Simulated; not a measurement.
## Debugging a calculation of TiRh

Someone meant to compute TiRh with PBE, plane waves and PAW and wrote this input.

```yaml
crystal:
  lattice:
    - [3.115202, 0.0, 0.0]
    - [0.0, 3.115202, 0.0]
    - [0.0, 0.0, 3.115202]
  atoms:
    - { symbol: Ti, position: [0.5, 0.5, 0.5] }
    - { symbol: Rh, position: [0.0, 0.0, 0.0] }
basis:
  ecutwfc: 420
kpoints:
  mp_grid: { grid: [14, 14, 14] }
hamiltonian:
  xc: pbe
scf:
  occupations: { method: fixed }
output:
  forces: true
  stress: true
  eigenvalues: true
```

Output, shortened:

```text
Error: inconsistent input (scf.occupations.method, magnetization): a σ = 0 step fill (method: fixed, or a smearing width below the step floor) cannot realise an odd electron count (29) without a locked total moment — the per-k integer fill puts the same N_el/2 bands in each spin channel …
```

Problem. What is the cause?
A. A smearing that washes the moments out
B. Fixed occupations on a metal
C. A relaxation cut at too few steps
D. Cartesian positions typed as fractional ones
E. No empty bands beside a smearing

Solution. B. Without a lock, fixed occupations put as many bands into one spin channel as into the other, which a net moment or an odd electron count rules out, and in a metal no fixed count holds at every k-point. The cure is a smearing.

Fix:

```diff
 scf:
-  occupations: { method: fixed }
+  occupations: { method: gaussian, width: 0.1 }
```

With the mended input the run converges and gives no gap, a pressure of -1.00 GPa.